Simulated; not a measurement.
Space group Pmmn:1 (No. 59). a = 4.236 Å, b = 5.209 Å, c = 4.532 Å, α = 90.00°, β = 90.00°, γ = 90.00°
```tsv
atom	site	symmetry	x	y	z
Al	2a	mm2	0.0000	0.0000	0.1656
Cu	2b	mm2	0.0000	0.5000	0.1670
Cu	4e	m..	0.0000	0.2509	0.6649
```

Equation of state of this AlCu3 structure (not necessarily the ground state), with shape and atoms relaxed at each volume where symmetry leaves them free. It has no gap at any of these volumes. Method: DFT PBE, scalar-relativistic, plane waves, PAW.

Cutoff 420 eV; k points 10×8×8 on the computed 8-atom cell (Γ-centred); Gaussian smearing, width 0.10 eV; no spin polarisation.

```json
{"V (Å³/atom)": "11.374", "E − E(largest V) (meV/atom)": "7.38", "P (GPa)": "15.75"}
{"V (Å³/atom)": "11.749", "E − E(largest V) (meV/atom)": "-22.02", "P (GPa)": "9.58"}
{"V (Å³/atom)": "12.124", "E − E(largest V) (meV/atom)": "-38.16", "P (GPa)": "4.39"}
{"V (Å³/atom)": "12.499", "E − E(largest V) (meV/atom)": "-43.14", "P (GPa)": "0.02"}
{"V (Å³/atom)": "12.874", "E − E(largest V) (meV/atom)": "-38.73", "P (GPa)": "-3.65"}
{"V (Å³/atom)": "13.249", "E − E(largest V) (meV/atom)": "-26.45", "P (GPa)": "-6.74"}
{"V (Å³/atom)": "13.749", "E − E(largest V) (meV/atom)": "0.00", "P (GPa)": "-10.08"}
```

Task: Fit a third-order Birch–Murnaghan equation, E = E0 + (9V0B0/16)·[(x − 1)³B0' + (x − 1)²(6 − 4x)] with x = (V0/V)^(2/3), to E(V).

Result: V0 = 12.50 Å³/atom, B0 = 133 GPa, B0' = 4.8.

It was relaxed from a Materials Project cell.

Timing: one of the runs behind this, the PBE cell relaxation (8 atoms in its input), took 8.5 min of wall time on one thread of Intel Xeon Platinum 8259CL (Skylake/Cascade Lake), with a peak memory of 1 GiB. Launch command: `dft run input.yaml --threads 1 --pin off --max-ram 2560MiB --backend cpu --events-out ev --progress --plain --runs-dir out`. The host was shared, so the time is rough. The program was a development build.
